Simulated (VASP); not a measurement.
# AlP (F-43m) in VASP: a series of runs, part 3 of 3

VASP 6.6.1.

### 5 Dielectric tensor, HSE06

POSCAR

```
AlP
1.0
    0.0000000000      2.7255000000      2.7255000000
    2.7255000000      0.0000000000      2.7255000000
    2.7255000000      2.7255000000      0.0000000000
P Al
1 1
Direct
    0.7500000000      0.7500000000      0.7500000000
    0.0000000000      0.0000000000      0.0000000000
```

INCAR.step1

```
PREC = Accurate
ENCUT = 520
ISMEAR = 0
SIGMA = 0.02
LREAL = False
LASPH = True
NELM = 100
ALGO = Normal
ISIF = 2
LWAVE = True
LCHARG = False
GGA = PE
EDIFF = 1E-5
```

INCAR.step2

```
PREC = Accurate
ENCUT = 520
EDIFF = 1E-8
ISMEAR = 0
SIGMA = 0.02
LREAL = False
LASPH = True
NELM = 100
ALGO = Normal
ISIF = 2
LWAVE = False
LCHARG = False
GGA = PE
LHFCALC = True
HFSCREEN = 0.2
PRECFOCK = Normal
LCALCEPS = True
ISTART = 1
```

KPOINTS

```
regular mesh
0
Gamma
  4 4 4
```

Potentials or basis: VASP PAW PBE potentials, release 64 (P, Al).

Run with:

```bash
$ cat potpaw_PBE.64/P/POTCAR potpaw_PBE.64/Al/POTCAR > POTCAR
$ cp INCAR.step1 INCAR
$ mpirun -np 1 vasp_std > vasp.out
$ cp INCAR.step2 INCAR
$ mpirun -np 1 vasp_std > vasp.out
```

OUTCAR:

```text
PREC = Accurate
   ENCUT = 520
   EDIFF = 1E-8
   ISMEAR = 0
   LREAL = False
   LASPH = True
   NELM = 100
   ISIF = 2
   GGA = PE
   LHFCALC = True
   HFSCREEN = 0.2
   PRECFOCK = Normal
   ISTART = 1

 ion  position               nearest neighbor table
   1  0.750  0.750  0.750-   2 2.36   2 2.36   2 2.36   2 2.36
   2  0.000  0.000  0.000-   1 2.36   1 2.36   1 2.36   1 2.36

  LATTYP: Found a face centered cubic cell.
 ALAT       =     5.4510000000

  Lattice vectors:

 A1 = (   0.0000000000,   2.7255000000,   2.7255000000)
 A2 = (   2.7255000000,   0.0000000000,   2.7255000000)
 A3 = (   2.7255000000,   2.7255000000,   0.0000000000)

Analysis of symmetry for initial positions (statically):
=====================================================================
 Subroutine PRICEL returns:
 Original cell was already a primitive cell.

 Routine SETGRP: Setting up the symmetry group for a
 face centered cubic supercell.

 Subroutine GETGRP returns: Found 24 space group operations
 (whereof 24 operations were pure point group operations)
 out of a pool of 48 trial point group operations.

The static configuration has the point symmetry T_d .

Analysis of symmetry for dynamics (positions and initial velocities):
=====================================================================
 Subroutine PRICEL returns:
 Original cell was already a primitive cell.

 Routine SETGRP: Setting up the symmetry group for a
 face centered cubic supercell.

[... 158 lines left out ...]
      4       4.1529      2.00000
      5   10000.0000      0.00000
      6   10000.0000      0.00000
      7   10000.0000      0.00000
      8   10000.0000      0.00000
[... 243 lines left out ...]
 k-point    24 :       0.2500   -0.2500    0.5000
  band No.  band energies     occupation
      1      -5.9579      2.00000
      2      -1.2902      2.00000
      3       0.6707      2.00000
      4       1.0898      2.00000
      5   10000.0000      0.00000
      6   10000.0000      0.00000
      7   10000.0000      0.00000
      8   10000.0000      0.00000

------------------------ aborting loop because EDIFF is reached ----------------------------------------

            Ionic dipole moment: p[ion]=(    -6.81375    -6.81375    -6.81375 ) |e| Angst

 Total electronic dipole moment: p[elc]=(    -0.01813    -0.01813    -0.00510 ) |e| Angst

 MACROSCOPIC STATIC DIELECTRIC TENSOR (including local field effects)
 ------------------------------------------------------
           6.841276     0.000000     0.000000
           0.000000     6.841276     0.000000
           0.000000     0.000000     6.841276
 ------------------------------------------------------

 PIEZOELECTRIC TENSOR (including local field effects) (e Angst)
          XX          YY          ZZ          XY          YZ          ZX
  --------------------------------------------------------------------------------
  x     0.00000    -0.00000    -0.00000    -0.00000     1.65524     0.00000
  y     0.00000     0.00000     0.00000     0.00000     0.00000     1.65524
  z     0.00000     0.00000     0.00000     1.65524     0.00000     0.00000

 PIEZOELECTRIC TENSOR (including local field effects) (C/m^2)
          XX          YY          ZZ          XY          YZ          ZX
  --------------------------------------------------------------------------------
  x     0.00000    -0.00000    -0.00000    -0.00000     0.65494     0.00000
  y     0.00000     0.00000     0.00000     0.00000     0.00000     0.65494
  z     0.00000     0.00000     0.00000     0.65494     0.00000     0.00000

 BORN EFFECTIVE CHARGES (including local field effects) (in |e|, cummulative output)
 ---------------------------------------------------------------------------------
 ion    1
    1    -2.23197    -0.00000    -0.00000
    2    -0.00000    -2.23197    -0.00000
    3     0.00000    -0.00000    -2.23197
 ion    2
    1     2.23197     0.00000     0.00000
    2     0.00000     2.23197     0.00000
    3    -0.00000     0.00000     2.23197

  FORCE on cell =-STRESS in cart. coord.  units (eV):
  Direction    XX          YY          ZZ          XY          YZ          ZX
  --------------------------------------------------------------------------------------
  -------------------------------------------------------------------------------------
  Total        0.3515710      0.3515710      0.3515710      0.0000000      0.0000000     -0.0000000
  in kB       13.9108943     13.9108943     13.9108943      0.0000000      0.0000000     -0.0000000
  external PRESSURE =      13.9108943 kB  Pullay stress =       0.0000000 kB

 VOLUME and BASIS-vectors are now :
 -----------------------------------------------------------------------------
  energy-cutoff  :      520.00
  volume of cell :       40.49
      direct lattice vectors                 reciprocal lattice vectors
     0.000000000  2.725500000  2.725500000    -0.183452578  0.183452578  0.183452578
     2.725500000  0.000000000  2.725500000     0.183452578 -0.183452578  0.183452578
     2.725500000  2.725500000  0.000000000     0.183452578  0.183452578 -0.183452578

 POSITION                                       TOTAL-FORCE (eV/Angst)
 -----------------------------------------------------------------------------------
      4.08825      4.08825      4.08825         0.000000     -0.000000     -0.000000
      0.00000      0.00000      0.00000        -0.000000      0.000000      0.000000
 -----------------------------------------------------------------------------------
    total drift:                                0.000000      0.000000      0.000000

  FREE ENERGIE OF THE ION-ELECTRON SYSTEM (eV)
  ---------------------------------------------------
  free  energy   TOTEN  =       -11.9485276847 eV

  energy  without entropy=      -11.9485276847  energy(sigma->0) =      -11.94852768
```

OUTCAR.step1:

```text
PREC = Accurate
   ENCUT = 520
   ISMEAR = 0
   LREAL = False
   LASPH = True
[... 293 lines left out ...]
      4.08825      4.08825      4.08825         0.000000     -0.000000     -0.000000
      0.00000      0.00000      0.00000         0.000000      0.000000      0.000000
 -----------------------------------------------------------------------------------
    total drift:                                0.000000      0.000000      0.000000

  FREE ENERGIE OF THE ION-ELECTRON SYSTEM (eV)
  ---------------------------------------------------
  free  energy   TOTEN  =       -10.2706792546 eV

  energy  without entropy=      -10.2706792546  energy(sigma->0) =      -10.27067925
```

Results:

```yaml
Band_gap_on_the_k_mesh: 2.29 eV, indirect (least direct gap 4.32 eV)
Electronic_dielectric_tensor_diagonal: 6.84
Born_charges_mean_of_the_diagonal: P -2.23; Al +2.23 e
```

Levels at points of the mesh, in eV from the valence-band top:
```csv
k point,band 2,band 3,band 4,band 5,band 6,band 7
"(0.00, 0.00, 0.00)",0.00,0.00,0.00,4.32,5.52,5.52
"(0.50, 0.00, 0.00)",-6.13,-0.85,-0.85,3.71,5.78,5.78
"(0.50, 0.50, 0.00)",-5.88,-2.33,-2.33,2.29,3.26,12.55
```

Electronic dielectric tensor:
```
6.84 0.00 0.00
0.00 6.84 0.00
0.00 0.00 6.84
```

Born effective charge tensors (e):
atom 1, P
```
-2.23  0.00  0.00
 0.00 -2.23  0.00
 0.00  0.00 -2.23
```
atom 2, Al
```
2.23 0.00 0.00
0.00 2.23 0.00
0.00 0.00 2.23
```

Dipole moments of the cell (e·Å, modulo the quantum): ionic -6.814, -6.814, -6.814; electronic -0.018, -0.018, -0.005

Caveat: the k mesh is coarse (spacing up to 0.50 Å⁻¹), so the values aren't converged, least of all with exact exchange; the PAW data sets were made with another functional, which shifts forces and pressure a little.

### 6 Overview

```tsv
task	level	k mesh	long-range dipole term	supercell matrix	valence bands in the BSE	conduction bands in the BSE	grid for exact exchange (PRECFOCK)	mesh quality	gap on the mesh (eV)
phonon dispersion	PBE	3 × 3 × 3	yes	[2, 0, 0, 0, 2, 0, 0, 0, 2]	-	-	-	not flagged	-
Wannier functions by SCDM	PBE	4 × 4 × 4	-	-	-	-	-	coarse	1.55
time-dependent Hartree-Fock spectrum	HSE06	4 × 4 × 4	-	-	3	4	Normal	coarse	-
dielectric tensor	HSE06	4 × 4 × 4	-	-	-	-	Normal	coarse	2.29
```

Alike in all rows: potentials or basis VASP PAW PBE potentials, release 64 (P, Al); no spin polarisation; cell as given; cutoff (eV) 520; smearing gaussian 0.02 eV.

Caveats: some runs use coarse meshes; the PAW data sets were made with another functional, which shifts forces and pressure a little (some runs); spectra need much finer meshes, so this one isn't converged (some runs).

Absolute energies hang on the potentials; compare differences alone.

### 7 Comparison with measurements

Step 2. Against the measured high-frequency dielectric constant of AlP, 7.56 (a printed reference work, textbook), the calculated 8.30 is off by +9.8 %.
